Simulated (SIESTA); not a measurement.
A run of SIESTA 5.4.2:

The input TaRu.fdf:

```
SystemName                      TaRu
SystemLabel                     TaRu
NumberOfSpecies                 2
NumberOfAtoms                   2
%block ChemicalSpeciesLabel
  1  73 Ta
  2  44 Ru
%endblock ChemicalSpeciesLabel

LatticeConstant                 1.0 Ang
%block LatticeVectors
     3.0530000000     0.0000000000     0.0000000000
     0.0000000000     3.0530000000     0.0000000000
     0.0000000000     0.0000000000     3.5245600000
%endblock LatticeVectors
AtomicCoordinatesFormat         Fractional
%block AtomicCoordinatesAndAtomicSpecies
     0.5000000000     0.5000000000     0.5000000000  1  Ta
     0.0000000000     0.0000000000     0.0000000000  2  Ru
%endblock AtomicCoordinatesAndAtomicSpecies

%block kgrid.MonkhorstPack
    9   0   0  0.0
    0   9   0  0.0
    0   0   8  0.0
%endblock kgrid.MonkhorstPack
XC.Functional                   GGA
XC.Authors                      PBEsol
PAO.BasisSize                   DZP
PAO.EnergyShift                 0.003 Ry
Mesh.Cutoff                     800 Ry
OccupationFunction              FD
ElectronicTemperature           0.05 eV
MaxSCFIterations                120
SCF.MustConverge                false
SCF.Mixer.Method                Pulay
SCF.Mixer.Weight                0.25
SCF.Mixer.History               8
SCF.DM.Tolerance                5.0e-05
SCF.H.Tolerance                 1.0e-03 eV
WriteForces                     true
Charge.Mulliken                 end
BandLinesScale                  ReciprocalLatticeVectors
%block BandLines
    1    0.000000   0.000000   0.000000  \Gamma
    8    0.000000   0.500000   0.000000  X
    8    0.500000   0.500000   0.000000  M
   12    0.000000   0.000000   0.000000  \Gamma
    7    0.000000   0.000000   0.500000  Z
    8    0.000000   0.500000   0.500000  R
    8    0.500000   0.500000   0.500000  A
   12    0.000000   0.000000   0.500000  Z
    1    0.000000   0.500000   0.000000  X
    7    0.000000   0.500000   0.500000  R
    1    0.500000   0.500000   0.000000  M
    7    0.500000   0.500000   0.500000  A
%endblock BandLines
%block PAO.Basis
  Ta 5
  n=5 0 2
    3.138 0.000
  n=6 0 2
    7.687 0.000
  n=5 1 2
    3.782 0.000
  n=6 1 1
    7.687
  n=5 2 2
    7.138 0.000
  Ru 5
  n=4 0 2
    3.003 0.000
  n=5 0 2
    8.548 0.000
  n=4 1 2
    3.442 0.000
  n=5 1 1
    8.548
  n=4 2 2
    5.925 0.000
%endblock PAO.Basis
```

Potentials or basis: PseudoDojo 0.4 standard (PBEsol files), DZP (energy shift 0.003 Ry; two zetas on semicore shells).

Launch:

```console
$ siesta < TaRu.fdf > TaRu.out 2>&1
```

Hardware: 1 thread of Intel(R) Xeon(R) Platinum 8375C CPU @ 2.90GHz (Ice Lake), with other jobs on the host.

Problem. How long does it take, and how much memory?

Solution. Wall time 2.2 min on 1 thread of Intel(R) Xeon(R) Platinum 8375C CPU @ 2.90GHz (Ice Lake) (shared host), peak memory 0.37 GiB. Counts: scf iterations 11, k points 329, bands 46.
